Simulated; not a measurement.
CF2 on a (100) slab of TaN (Fm-3m (No. 225)), 3 planes, outer planes TaN (top) and TaN (bottom), 1 a cell of 38.5 Å², relaxed and still whole (its atoms last):

```yaml
crystal:
  lattice:
    - [6.20149, 0.00000, 0.00000]
    - [0.00000, 6.20149, 0.00000]
    - [0.00000, 0.00000, 23.17951]
  atoms:
    - { symbol: Ta, position: [0.50000, 0.50000, 0.34513] }
    - { symbol: Ta, position: [0.50000, 0.00000, 0.34513] }
    - { symbol: Ta, position: [0.00000, 0.50000, 0.34513] }
    - { symbol: Ta, position: [0.00000, 0.00000, 0.34513] }
    - { symbol: N, position: [0.25000, 0.25000, 0.34513] }
    - { symbol: N, position: [0.25000, 0.75000, 0.34513] }
    - { symbol: N, position: [0.75000, 0.25000, 0.34513] }
    - { symbol: N, position: [0.75000, 0.75000, 0.34513] }
    - { symbol: Ta, position: [0.75000, 0.75000, 0.43762] }
    - { symbol: Ta, position: [0.75000, 0.25000, 0.44126] }
    - { symbol: Ta, position: [0.25000, 0.75000, 0.44109] }
    - { symbol: Ta, position: [0.25000, 0.25000, 0.44492] }
    - { symbol: N, position: [0.50067, 0.50058, 0.43868] }
    - { symbol: N, position: [0.50073, 0.99936, 0.43830] }
    - { symbol: N, position: [0.99927, 0.50064, 0.43830] }
    - { symbol: N, position: [0.99933, 0.99942, 0.43868] }
    - { symbol: Ta, position: [0.01630, 0.01640, 0.53222] }
    - { symbol: Ta, position: [0.01622, 0.48373, 0.53114] }
    - { symbol: Ta, position: [0.48378, 0.01627, 0.53114] }
    - { symbol: Ta, position: [0.48370, 0.48360, 0.53222] }
    - { symbol: N, position: [0.75000, 0.75000, 0.52899] }
    - { symbol: N, position: [0.75000, 0.25000, 0.54226] }
    - { symbol: N, position: [0.25000, 0.75000, 0.54202] }
    - { symbol: N, position: [0.25000, 0.25000, 0.56158] }
    - { symbol: C, position: [0.75000, 0.75000, 0.66084] }
    - { symbol: F, position: [0.63463, 0.87504, 0.69600] }
    - { symbol: F, position: [0.86537, 0.62496, 0.69600] }
```

All numbers below come from DFT PBE+D3(BJ), scalar-relativistic, plane waves, PAW. Plane waves to 420 eV, a k mesh through Γ of 3×3×1 on the computed 27-atom cell and Gaussian smearing (0.10 eV); no spin polarisation. A dipole correction removes the field between periodic images along c.

It binds with 0.59 eV a molecule against the clean slab and the free molecule (no zero-point or thermal terms); its shortest contact is C–N 3.06 Å. Take first-order desorption with no barrier to adsorption, no reaction on the face and an assumed prefactor of 10^13 s⁻¹.

(1) How long does a molecule stay at 473 K?

(2) Where does its peak lie in a desorption experiment heated at 1 K/s?

Results:

(1) τ = ν⁻¹·exp(E/k_BT) with k_BT = 0.0408 eV: E/k_BT = 14.5, so τ ≈ 2×10^-7 s. At about one hit a site a second (10⁻⁶ mbar) the coverage is near τ × 1 s⁻¹, so a layer needs roughly 5×10^0 mbar.

(2) The peak obeys E/(k_B·T_p²) = (ν/β)·exp(−E/k_BT_p). Solving gives T_p ≈ 215 K (E/k_BT_p = 31.8). An error of 0.1 eV in E moves it by about 36 K, and larger molecules have larger prefactors, which lowers it.

The reference crystal is the rock-salt form of TaN, which isn't its usual structure.

Wall time of the runs, where recorded: PBE+D3(BJ) cell relaxation (2 atoms), 6.8 s on 4 threads; PBE+D3(BJ) single point (3 runs, 3 to 27 atoms), 3.5 to 28 s each on 4 threads; PBE+D3(BJ) relaxation (4 runs, 3 to 27 atoms), 38 s to 5.9 min each on 1 to 4 threads. They ran on Arm Neoverse V1 or Intel Xeon at 2.7 GHz (where recorded). Launch command of the longest: `dft run input.yaml --threads 4 --pin off --max-ram 10240MiB --backend cpu --events-out ev --progress --plain --runs-dir out`. This isn't a like-for-like benchmark. Some hosts were shared, and the program was a development build.
